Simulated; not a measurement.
## Charge transition levels of the S vacancy in MoS2, term by term

Level of theory: DFT LDA, scalar-relativistic, plane waves, PAW. (420 eV cutoff, 2×2×2 k-mesh, Gaussian smearing of 0.01 eV, collinear spin in charge -1 alone)

Host crystal, relaxed:

```cif
data_structure
_symmetry_space_group_name_H-M 'P 1'
_symmetry_Int_Tables_number 1
_cell_length_a 3.1222
_cell_length_b 3.1222
_cell_length_c 12.0794
_cell_angle_alpha 90.000
_cell_angle_beta 90.000
_cell_angle_gamma 120.000
_cell_volume 101.98
loop_
_atom_site_label
_atom_site_type_symbol
_atom_site_fract_x
_atom_site_fract_y
_atom_site_fract_z
_atom_site_occupancy
Mo1 Mo 0.66667 0.33333 0.25000 1
Mo2 Mo 0.33333 0.66667 0.75000 1
S1 S 0.66667 0.33333 0.62134 1
S2 S 0.33333 0.66667 0.37866 1
S3 S 0.66667 0.33333 0.87866 1
S4 S 0.33333 0.66667 0.12134 1
```

The S vacancy was set at (0.667, 0.333, 0.621) of the host cell, in a supercell of 42 sites (714 Å³), relaxed at fixed cell in each charge q, from a start with the atoms near it displaced at random. The host's Kohn–Sham gap is 0.71 eV and its static dielectric constant 12.9 (mean). For each charge: the supercell's free energy over the neutral one with q electrons exchanged at the valence band top, F(q) − F(0) + qE_v; the image-charge term; and the term that aligns the potential far from the defect with the host's.

```tsv
q	F(q) − F(0) + qE_v (eV)	image charge (eV)	alignment (eV)
0	0.000	0.000	-0.001
-1	0.269	0.133	0.327
```

Question: Add the terms and find the levels between neighbouring charges, ε(q/q′) = [A(q′) − A(q)]/(q − q′), with and without the two corrections.

Answer: A(q): -0.001 eV for 0, 0.730 eV for -1.
```csv
level,corrected (eV over E_v),uncorrected (eV)
(0/-1),0.73,0.27
```

As a check, a point charge in a simple cubic cell of this volume has q²αe²/(2εL) = 0.177 q² eV (e² = 14.40 eV Å, α = 2.837, L = 8.94 Å); the shape of the real cell and the anisotropy of ε can change it somewhat. The term grows as q², so it pushes donor levels down and acceptor levels up. The program doubts the alignment for q = -1, so levels beside it are uncertain by about that term.

Question: Which of these charges is lowest with the Fermi level at the valence band top, at mid-gap and at the conduction band bottom?

Answer: The line A(q) + qE_F that lies lowest gives the charge: 0 at E_F = 0.00 eV, 0 at E_F = 0.35 eV, 0 at E_F = 0.71 eV. (0/-1) falls outside this Kohn–Sham gap, so the change of charge isn't reached within it; the real gap is usually wider and may hold a localised level, while a level that comes from a carrier in the host's bands only marks the band edge and moves with it. In charge -1 the cell has partly filled levels, from a carrier spread over the host's bands, a defect level that the small cell broadens into a band, or a degenerate defect level, so the levels beside it are doubtful. In charge -1 the extra carrier may sit in the host's bands, sampled away from their edge; a term of -0.02 eV would put the level beside it at that edge (it also undoes corrections that don't apply to a spread carrier) and isn't included above. Without the alignment that the program doubts, the level (0/-1) would lie at 0.40 eV, inside the gap, so these runs don't decide whether the defect changes charge there. Charges beyond those computed could lie lower near the band edges.

Cost: 3 runs of about 30 core-minutes in all, on Intel Xeon Processor @ 2.70GHz (shared hosts).